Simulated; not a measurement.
How far is PAW off for Ag3Sb?

```
Ag Sb
1.0
     2.99000    0.00000    0.00000
     0.00000    4.82000    0.00000
     0.00000    0.00000    5.22500
Ag Sb
3 1
Direct
  0.50000 0.00000 0.50000
  0.00000 0.50000 0.35000
  0.50000 0.50000 0.83000
  0.00000 0.00000 0.00000
```

Atom numbers follow the list: Ag1, Ag2, Ag3, Sb4.

The cell comes from COD entry 1011092, which wasn't checked; take it as a given geometry. It is an old determination, and later ones may differ.

Spin–orbit coupling is left out, though it moves levels of the heavy atoms by tenths of an eV or more.

All numbers are computed: DFT, PBE, PAW with the program's default frozen-core files, scalar-relativistic; DFT, PBE, all-electron LAPW, scalar-relativistic.

For PAW: a Γ-centred 14×9×8 k mesh, Fermi–Dirac smearing of 0.05 eV, cutoff 420 eV, no spin polarisation. LAPW targets a basis error of 1 meV/atom. The runs share mesh, smearing and spin set-up. Plane-wave (PAW) pressures include the program's estimate of the Pulay term.

Stress and pressure are positive in compression.

Levels count from the Fermi level.

PAW results:

| quantity | PAW |
| --- | --- |
| pressure (GPa) | 6.29 |
| stress xx (GPa) | 8.92 |
| stress yy (GPa) | 4.87 |
| stress zz (GPa) | 5.08 |
| force on Ag1, z (eV/Å) | -0.045 |
| force on Ag2, z (eV/Å) | -0.091 |
| force on Ag3, z (eV/Å) | -0.109 |
| force on Sb4, z (eV/Å) | 0.245 |
| highest filled level at S (eV) | -0.694 |
| lowest empty level at S (eV) | 1.476 |
| highest filled level at Γ (eV) | -2.222 |
| lowest empty level at Γ (eV) | 0.100 |
| highest filled level at Y (eV) | -0.646 |
| lowest empty level at Y (eV) | 2.142 |

**Question.** What does full-potential LAPW give for the same quantities?

**Answer.** 
```csv
quantity,LAPW
pressure (GPa),6.29
stress xx (GPa),8.92
stress yy (GPa),4.87
stress zz (GPa),5.08
"force on Ag1, z (eV/Å)",-0.045
"force on Ag2, z (eV/Å)",-0.090
"force on Ag3, z (eV/Å)",-0.110
"force on Sb4, z (eV/Å)",0.245
highest filled level at S (eV),-0.695
lowest empty level at S (eV),1.476
highest filled level at Γ (eV),-2.221
lowest empty level at Γ (eV),0.100
highest filled level at Y (eV),-0.645
lowest empty level at Y (eV),2.142
```

Cost: of two timed runs behind this (inputs of 4 atoms), the shorter took 1.9 min of wall time and the longer 8 min, on one thread of Arm Neoverse V1. Launch command: `dft run input.yaml --threads 1 --pin off --max-ram 3072MiB --backend cpu --events-out ev --progress --plain --runs-dir out`. The hosts were shared with other jobs. The program was a development build.
